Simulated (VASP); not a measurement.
Crystal: SrSi3Au.

```xyz
5
Lattice="-2.2138 2.2138 4.9549 2.2138 -2.2138 4.9549 2.2138 2.2138 -4.9549" Properties=species:S:1:pos:R:3 pbc="T T T"
Au    0.0000    0.0000    6.2752
Sr    0.0000    0.0000    9.9005
Si    0.0000    2.2138    2.5352
Si    2.2138    0.0000    2.5352
Si    0.0000    0.0000    3.7512
```

The cell is a database's computed one.

- Program: VASP 6.6.1
- Task: relaxation of cell and atoms
- Functional: vdW-DF
- Potentials or basis: VASP PAW PBE potentials, release 64 (Au, Sr_sv, Si)
- Cutoff: 600 eV
- k mesh: 9 × 9 × 9
- Occupations: fermi-dirac, width 0.05 eV
- Spin: no spin polarisation

At the start: pressure 5.3 GPa; volume 19.43 Å³/atom.

Question: How do energy, volume and symmetry change on relaxing?

Answer: Over 15 steps the energy falls by 20.5 meV/atom and the volume is 20.70 Å³/atom (+6.6 %); space group I4mm (No. 107, to 0.05 Å).

The path:
```
step  energy change (eV)  largest force (eV/Å)  pressure (GPa)  volume (Å³)
   1              0.0000                0.2300            5.33        97.13
   2             -0.0835                0.0908           -1.88       106.51
   3             -0.1014                0.0732            0.00       103.54
   4             -0.1014                0.0742           -0.09       103.67
   5             -0.1020                0.0527           -0.09       103.67
   6             -0.1023                0.0459           -0.08       103.68
   7             -0.1026                0.0326            0.05       103.48
   8              0.1346                0.0331            0.37       103.37
   9             -0.1026                0.0302            0.07       103.44
  10             -0.1026                0.0274            0.10       103.40
  11             -0.1027                0.0080           -0.02       103.56
  12             -0.1027                0.0061           -0.01       103.55
  13             -0.1027                0.0066           -0.01       103.55
  14             -0.1027                0.0053           -0.01       103.54
  15             -0.1027                0.0033            0.01       103.52
```

Final structure:
```
CELL_PARAMETERS angstrom
-2.25754 2.25754 5.07779
2.25754 -2.25754 5.07779
2.25754 2.25754 -5.07779
ATOMIC_POSITIONS crystal
Au 0.63139 0.63139 0.00000
Sr 0.00088 0.00088 0.00000
Si 0.75641 0.25641 0.50000
Si 0.25641 0.75641 0.50000
Si 0.37741 0.37741 0.00000
```

Caveat: the PAW data sets were made with another functional, which shifts forces and pressure a little.

Time and hardware: the vdW-DF cell relaxation behind this (5 atoms in its input) took 53 min on one MPI rank of Intel Xeon 6975P-C (Granite Rapids). Launch command: `mpirun -np 1 vasp_std > vasp.out`. The host was shared, so the time is rough.
